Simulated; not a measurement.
## Sn$_{2}$Ir: what symmetry allows forces and stress to be

```
Sn Ir
1.0
    -0.21099    3.29528    3.29528
     3.06639    0.02126    3.06303
     3.06639    3.06303    0.02126
Sn Ir
2 1
Cartesian
  1.4068 1.6735 1.6735
  4.4340 4.7761 4.7761
  0.0810 -0.0700 -0.0700
```

Computed with an electronic-structure code, DFT PBE, scalar-relativistic, plane waves, PAW.

Settings: cutoff 420 eV, Γ-centred mesh 10×10×10 on the computed 3-atom cell, Gaussian smearing of 0.10 eV; no spin polarisation.

This distorted cell has space group Cm, with 2 operations.

**Question.** Without a calculation: in which directions can each atom feel a force?

**Answer.** A force must be left unchanged by every operation that keeps its atom in place, so it lies in the space that those operations leave fixed. Atoms that the group maps onto each other feel forces of one size.
```json
{"atom": "Sn1", "site symmetry": "m", "operations at the site": "2", "equivalent to atom": "1", "allowed force (Cartesian)": "in the plane normal to (0.00, -0.71, 0.71)"}
{"atom": "Sn2", "site symmetry": "m", "operations at the site": "2", "equivalent to atom": "2", "allowed force (Cartesian)": "in the plane normal to (0.00, -0.71, 0.71)"}
{"atom": "Ir3", "site symmetry": "m", "operations at the site": "2", "equivalent to atom": "3", "allowed force (Cartesian)": "in the plane normal to (0.00, -0.71, 0.71)"}
```

That leaves 6 independent force components of 9, tied by 2 conditions that the forces sum to zero, so 4 remain. A relaxation in this cell that keeps the symmetry moves the atoms in these directions alone.

**Question.** And the stress tensor?

**Answer.** It must be invariant under the point group, which leaves 4 independent components: yy = zz, xz = xy.

**Question.** Do the computed values obey this?

**Answer.** Yes. Forces (eV/Å):
```
Sn1  0.354 -0.480 -0.480
Sn2  0.546 -0.092 -0.092
Ir3 -0.900  0.572  0.572
```

Stress (GPa, compression positive, xx yy zz yz xz xy): 7.65 7.89 7.89 -2.52 0.66 0.66. The program imposes the same operations on density, forces and stress, so this confirms the analysis and is no independent test of the calculation.

Spin–orbit coupling is left out, which can shift energies with elements as heavy as these.

Timing: the PBE single point behind this (3 atoms in its input) took 64 s of wall time on one thread (processor not recorded). Command: `dft run input.yaml --threads 1 --pin off --max-ram 1331MiB --backend cpu --events-out ev --progress --plain --runs-dir out`. The program was a development build.
